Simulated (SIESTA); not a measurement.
Runs of SIESTA 5.4.2 on GaAs. The structure is hexagonal, space group P6_3mc (No. 186). The conventional cell has a = 3.994 Å, b = 3.994 Å, c = 6.586 Å, α = 90.00°, β = 90.00°, γ = 120.00°. Around As (site symmetry 3m) lie 4 Ga at 2.45 to 2.46 Å. Around Ga (site symmetry 3m) lie 4 As at 2.45 to 2.46 Å. Measurements of this composition are mostly on another form, of space group No. 216.

```csv
task,level,potentials or basis,spin,cell,k mesh,optimiser,force tolerance,stress tolerance (GPa),grid cutoff,gap on the mesh (eV),pressure (GPa),largest force (eV/Å)
band structure,PBE,"PseudoDojo 0.4 standard (PBE files), DZ (energy shift 0.002 Ry; radii capped at 9.5 bohr)",off,as given,8 × 8 × 4,-,-,-,800 Ry,(c),4.9,0.06
relaxation of cell and atoms,PBEsol,"PseudoDojo 0.4 standard (PBEsol files), TZP (energy shift 0.002 Ry; radii capped at 9.5 bohr)",off,relaxed,6 × 6 × 3,Broyden,0.01 eV/Å,0.05,1200 Ry,(b),0.0,-
band structure,BLYP,"PseudoDojo 0.4 standard (PBE files), DZP (energy shift 0.002 Ry; radii capped at 9.5 bohr)",off,as given,8 × 8 × 4,-,-,-,800 Ry,0.26,7.9,0.04
band structure,PBE,"PseudoDojo 0.4 standard (PBE files, fully relativistic), TZP (energy shift 0.002 Ry; radii capped at 9.5 bohr)","non-collinear, zero start, SOC",as given,6 × 6 × 3,-,-,-,800 Ry,(a),4.5,0.02
```

Alike in all rows: smearing fermi-dirac 0.05 eV; energy shift 0.002 Ry.

Question: Fill in the values left out.

Answer: (a) 0.28; (b) 0.16; (c) 0.46.

Caveats: semicore shells carry a single zeta, which can move pressures by several GPa and volumes by a few percent; the basis of atomic orbitals isn't converged, which shifts pressures, moduli and gaps; the basis has no polarisation orbitals (some runs); the potentials were made for another functional, which shifts forces and pressure (some runs).

A k mesh can miss the band edges, and rows without SOC leave out spin-orbit coupling on As, Ga.

Wall-clock times with 4 atoms in the input: PBE band structure, 49 s; BLYP band structure, 2.8 min; PBE band structure with spin-orbit coupling, 11 min; PBEsol cell relaxation, 21 min. They ran on one thread of Arm Neoverse V1. Launch command of the longest: `siesta GaAs.fdf > GaAs.out 2>&1`. This isn't a like-for-like benchmark. The hosts were shared, so the times are rough.
